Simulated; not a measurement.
## Calculated quadrupolar parameters for Zr3N4

The cell is a Materials Project structure (computed, not necessarily an observed phase).

```cif
data_Zr3N4
_symmetry_space_group_name_H-M 'I-43d'
_symmetry_Int_Tables_number 220
_cell_length_a 6.7752
_cell_length_b 6.7752
_cell_length_c 6.7752
_cell_angle_alpha 90.000
_cell_angle_beta 90.000
_cell_angle_gamma 90.000
loop_
_atom_site_label
_atom_site_type_symbol
_atom_site_symmetry_multiplicity
_atom_site_Wyckoff_symbol
_atom_site_fract_x
_atom_site_fract_y
_atom_site_fract_z
Zr Zr 12 a 0.0000 0.7500 0.1250
N N 16 c 0.3152 0.3152 0.3152
```

One atom of each set is listed; the run and its k-mesh use a cell of 14 atoms with edges of 5.87, 5.87, 5.87 Å.

Computed with an electronic-structure code: DFT, r2SCAN, plane waves and PAW, scalar-relativistic, 500 eV cutoff, Γ-centred 6×6×6 k-points, Fermi–Dirac smearing 0.02 eV.

V_zz is the principal component of the electric field gradient with the largest magnitude, η = (V_xx − V_yy)/V_zz and C_Q = eQV_zz/h.

91Zr: I = 5/2, Q = -176.0 mb; N-14: I = 1, Q = 20.44 mb. Nuclear quadrupole moments: year-2017 set (Pyykkö).

```csv
site,atoms,first shell,V_zz (10²¹ V/m²),η,C_Q (MHz)
Zr,6,8 N at 2.22–2.48 Å,12.52,0.00,-53.3
N,8,6 Zr at 2.22–2.48 Å,0.79,0.00,0.393
```

An axis of threefold or higher order runs through Zr and N, so V_zz lies along it and η is zero.

Without spin–orbit coupling (the program notes it for Zr) the gradients can shift by some per cent, and by up to a factor of two, as the program warns.

Hardware: 1 thread of Arm Neoverse V1 (aarch64; 8 cores open to the job, memory cap 2.5 GiB, no GPU), a shared host with a load of 0.6 a core. Wall time 49 s, CPU time 49 s, peak memory 0.77 GiB.
